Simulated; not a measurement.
# Sensitivity of the gradients in YB12 to the input

Cell: a Materials Project structure (computed, not necessarily an observed phase), atoms as given.

```cif
data_YB12
_symmetry_space_group_name_H-M 'Fm-3m'
_symmetry_Int_Tables_number 225
_cell_length_a 7.4915
_cell_length_b 7.4915
_cell_length_c 7.4915
_cell_angle_alpha 90.000
_cell_angle_beta 90.000
_cell_angle_gamma 90.000
loop_
_atom_site_label
_atom_site_type_symbol
_atom_site_symmetry_multiplicity
_atom_site_Wyckoff_symbol
_atom_site_fract_x
_atom_site_fract_y
_atom_site_fract_z
Y Y 4 a 0.0000 0.0000 0.0000
B B 48 i 0.3311 0.5000 0.3311
```

One atom of each set is listed; the run and its k-mesh use a cell of 13 atoms with edges of 5.30, 5.30, 5.30 Å.

Reference run. All values are calculated (DFT, PBE, plane waves and PAW, scalar-relativistic, 420 eV cutoff, Γ-centred 8×8×8 k-points, Fermi–Dirac smearing 0.05 eV), not measured.

(1) The input is changed as follows: `magnetization`: not typed → {spin_polarized: true}. What happens to V_zz (10²¹ V/m²) and η?

## Answers

(1) 

```csv
site,V_zz reference,η reference,V_zz changed,η changed
B,1.12,0.91,1.12,0.91
```

All printed values agree. Sites without a gradient aren't listed. SCF iterations: 6 and 10. New warnings: no starting moments, stability check not made.

On the reference run: The run finds no gap above 0.1 eV (a metal, or nearly one), so the gradients can move by 10 % or more with the k-mesh.

Cost: of two timed runs behind this (inputs of 13 atoms), the shorter needed 9.8 s of wall time and the longer 17 s, on one thread of Arm Neoverse V1. Launch command: `dft run input.yaml --threads 1 --pin off --max-ram 2560MiB --backend cpu --events-out ev --progress --plain --runs-dir out`. The hosts were shared, so the times are rough. The program was a development build.
